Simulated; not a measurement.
Input

```yaml
crystal:
  lattice:
    - [0.0, 2.5920764692, 2.5920764692]
    - [2.5920764692, 0.0, 2.5920764692]
    - [2.5920764692, 2.5920764692, 0.0]
  atoms:
    - { symbol: Th, position: [0.0, 0.0, 0.0] }
hamiltonian:
  xc: blyp
  pseudopotentials:
    kind: paw
    paw:
      Th: "pseudopotentials/Th.paw"
basis:
  ecutwfc: 420
  fft_grid_basis: typed
kpoints:
  mp_grid: { grid: [17, 17, 17], shift: [0, 0, 0] }
magnetization:
  spin_polarized: false
scf:
  occupations: { method: fermi_dirac, width: 0.1 }
```

and its output:

```
Engine: dft, aarch64-unknown-linux-gnu
Pseudopotentials: kind: paw
Pseudopotential: Th, paw, valence charge 12, recommended cutoff 420 eV (normal) 
Functional definition: BLYP
  parameter beta = 0.0042
  parameter a = 0.04918
  parameter b = 0.132
  parameter c = 0.2533
  parameter d = 0.349
  exchange = b88_x(beta = beta)
  correlation = lyp_c(a = a, b = b, c = c, d = d)
Crystal: 1 atoms, lattice volume = 34.832 Å³
Basis set: ecut = 420 eV, 701 PW (Γ), exchange–correlation on 50×50×50 points (8 copies of the dense FFT grid, shifted against one another)
Bands: 10, of which v1, the nominal top of the filled ones, is band 6 counted from 1 (5 counted from 0)
Symmetry: 48 space group operations
Space group: Fm-3m (ITA 225), of the structure as read, at distance tolerance 3.3e-5 Å
k-points: 165 of 4913
Non-local potential: Th, projectors of the file, l = 0: 3, l = 1: 2, l = 2: 2, l = 3: 3
PAW form: soft (Blöchl's): semilocal exchange-correlation on the pseudo side does not see the compensation charge
PAW frozen core: Th, regenerated for the run's functional, and the local potential with it (the file was generated under x = pbe(κ = 0.804, μ = 0.2195149727645171), c = pbe(β = 0.06672455060314922))
PAW one-centre angular grid: Th, 590 points (default); XC on 64 Gauss nodes
Initial density: superposition of atomic densities (neutral atoms: chi_scale 0, normalization atom), corrected by the library's trained network
Initial wavefunctions: pseudopotential atomic-orbital guess
Functional: x = b88, c = lyp
SCF iter   1: F=—  HF=-13265.403365 eV  |F-HF|=—  |Δ(HF+E_count)|=         —  Δρ=7.49e-3  dr2=2.34e-2  ethr=1.77e-3  ⟨swp⟩=3.8  Hψ=7975  notcnv=0
SCF iter   2: F=—  HF=-13265.399998 eV  |F-HF|=—  |Δ(HF+E_count)|=   3.37e-3  Δρ=3.92e-3  dr2=6.35e-3  ethr=1.95e-4  ⟨swp⟩=2.5  Hψ=3735  notcnv=0
SCF iter   3: F=—  HF=-13265.399544 eV  |F-HF|=—  |Δ(HF+E_count)|=   4.54e-4  Δρ=5.16e-4  dr2=5.03e-5  ethr=5.29e-5  ⟨swp⟩=2.0  Hψ=3139  notcnv=0
SCF iter   4: F=—  HF=-13265.399619 eV  |F-HF|=—  |Δ(HF+E_count)|=   7.48e-5  Δρ=8.72e-5  dr2=1.94e-6  ethr=4.20e-7  ⟨swp⟩=2.0  Hψ=2653  notcnv=0
iter 5 did not close the SCF: its close was put off for the readings that it lacked (scf_convergence_deferred on its scf_iter line)
SCF iter   5: F=-13265.399621 eV  HF=-13265.399621 eV  |F-HF|=9.40e-9  |Δ(HF+E_count)|=   2.26e-6  Δρ=8.98e-6  dr2=2.54e-8  ethr=1.62e-8  ⟨swp⟩=2.2  Hψ=2643  notcnv=0
SCF iter   6: F=-13265.399621 eV  HF=-13265.399621 eV  |F-HF|=3.06e-10  |Δ(HF+E_count)|=   2.23e-8  Δρ=1.22e-6  dr2=3.54e-10  ethr=2.11e-10  ⟨swp⟩=1.0  Hψ=5014  notcnv=0
SCF 1 converged in 6 iterations: F = -13265.399621 eV  dr2 = 3.54e-10
SCF converged after 6 iterations
Free energy (F): -13265.399621 eV
Harris-Foulkes:  -13265.399621 eV  (|F-HF|=3.06e-10)
Internal energy: -13265.345417 eV  (E = F + TS)
E sigma→0 (E₀):  -13265.372519 eV
Entropy (-TS):   -0.054204 eV (-54.204 meV/atom)
Fermi energy:    14.921579 eV
--- Per-component energies (eV) ---
  E_band       = -10.692096
  E_kinetic    = 224.074594
  E_local      = -351.412191  (includes V_loc(G=0)·N_el)
  E_nonlocal   = 159.749452
  E_hartree    = 87.527824
  E_xc         = -383.194193
  E_vxc        = -170.865747  (∫ρ·V_xc dr)
  E_paw        = -12085.277683  (= ΣΔE_a)
  E_vpaw       = -47.293638  (= ΣTr[D̂ρ^β])
  E_aug_tail   = -0.000000  (compensation charges beyond the density's cutoff)
  E_ewald      = -916.922788
  E_core_change = 0.109569  (= ΣΔE_core)
  E_smearing   = -0.054204  (= −TS)
  E_closure    = 0.000000  (closes the sum)
  Σ components = -13265.399621   (vs F -13265.399621, Δ=0.00e0)
```

Timing: the run behind this took 1.6 s on 4 threads (processor not recorded). The program was a development build.
